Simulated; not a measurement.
# O-17 NMR of the central transition in MgTeH12O9

Cell: a Materials Project structure (computed, not necessarily an observed phase).

Space group R3:H (No. 146); a = 9.0475, c = 9.0344 Å, γ = 120.00°.

```csv
site,Wyckoff,site symmetry,x,y,z
Mg,3a,3.,0.0000,0.0000,0.9935
Te,3a,3.,0.0000,0.0000,0.4617
H3,9b,1,0.6432,0.7161,0.5425
H6,9b,1,0.1851,0.0220,0.7420
H9,9b,1,0.3735,0.2363,0.4991
H12,9b,1,0.4767,0.4430,0.4858
O15,9b,1,0.5180,0.6581,0.5169
O18,9b,1,0.4788,0.3379,0.4583
O21,9b,1,0.2052,0.0585,0.5643
```

One atom of each set is listed; the run and its k-mesh use a cell of 23 atoms with edges of 6.03, 6.03, 6.03 Å.

All values are calculated (DFT, PBE, plane waves and PAW, scalar-relativistic, 420 eV cutoff, Γ-centred 4×4×4 k-points, Fermi–Dirac smearing 0.02 eV), not measured.

O-17 has I = 5/2 and Q = -25.58 mb (Pyykkö 2018); at 9.4 T its Larmor frequency is ν₀ = 54.3 MHz. Only the quadrupole interaction is simulated: positions count from each site's isotropic chemical shift, and J coupling is left out, as are shift anisotropy and dipolar coupling, which fast spinning averages.

Simulated pattern of one O site (fast magic-angle spinning, Gaussian broadening 0.7 kHz):

```json
{"offset (kHz)": "-21.94", "height": "0"}
{"offset (kHz)": "-21.20", "height": "1"}
{"offset (kHz)": "-20.46", "height": "7"}
{"offset (kHz)": "-19.72", "height": "8"}
{"offset (kHz)": "-18.98", "height": "9"}
{"offset (kHz)": "-18.24", "height": "16"}
{"offset (kHz)": "-17.49", "height": "21"}
{"offset (kHz)": "-16.75", "height": "22"}
{"offset (kHz)": "-16.01", "height": "23"}
{"offset (kHz)": "-15.27", "height": "25"}
{"offset (kHz)": "-14.53", "height": "27"}
{"offset (kHz)": "-13.78", "height": "29"}
{"offset (kHz)": "-13.04", "height": "32"}
{"offset (kHz)": "-12.30", "height": "36"}
{"offset (kHz)": "-11.56", "height": "64"}
{"offset (kHz)": "-10.82", "height": "100"}
{"offset (kHz)": "-10.08", "height": "80"}
{"offset (kHz)": "-9.33", "height": "74"}
{"offset (kHz)": "-8.59", "height": "83"}
{"offset (kHz)": "-7.85", "height": "84"}
{"offset (kHz)": "-7.11", "height": "64"}
{"offset (kHz)": "-6.37", "height": "54"}
{"offset (kHz)": "-5.62", "height": "48"}
{"offset (kHz)": "-4.88", "height": "44"}
{"offset (kHz)": "-4.14", "height": "41"}
{"offset (kHz)": "-3.40", "height": "38"}
{"offset (kHz)": "-2.66", "height": "36"}
{"offset (kHz)": "-1.91", "height": "34"}
{"offset (kHz)": "-1.17", "height": "32"}
{"offset (kHz)": "-0.43", "height": "22"}
{"offset (kHz)": "0.31", "height": "2"}
{"offset (kHz)": "1.05", "height": "0"}
```

Question: Which |C_Q| and η does the pattern imply?

Answer: The pattern spans 20.6 kHz before broadening and its centre of gravity is at -9.00 kHz, which fixes P_Q; the places of the horns and steps fix η. That gives P_Q = 9.02 MHz, |C_Q| = 8.33 MHz and η = 0.72, the values that the calculation gives site O18 (2 H at 0.99–1.01 Å, 1 Mg at 2.09 Å). The other sites have |C_Q| = 6.83, 6.28 MHz. The sign of C_Q can't be read from the pattern.

At O18 V_zz stands upright on the plane through its three neighbours (within 1°).

Without spin–orbit coupling the gradients at and beside Te can be off by some per cent, at some sites by more.

The run behind this (23 atoms in its input) took 32 s of wall time on one thread of Arm Neoverse V2. The command was `dft run input.yaml --threads 1 --pin off --max-ram 2560MiB --backend cpu --events-out ev --progress --plain --runs-dir out`. The host was shared, and the program was a development build.
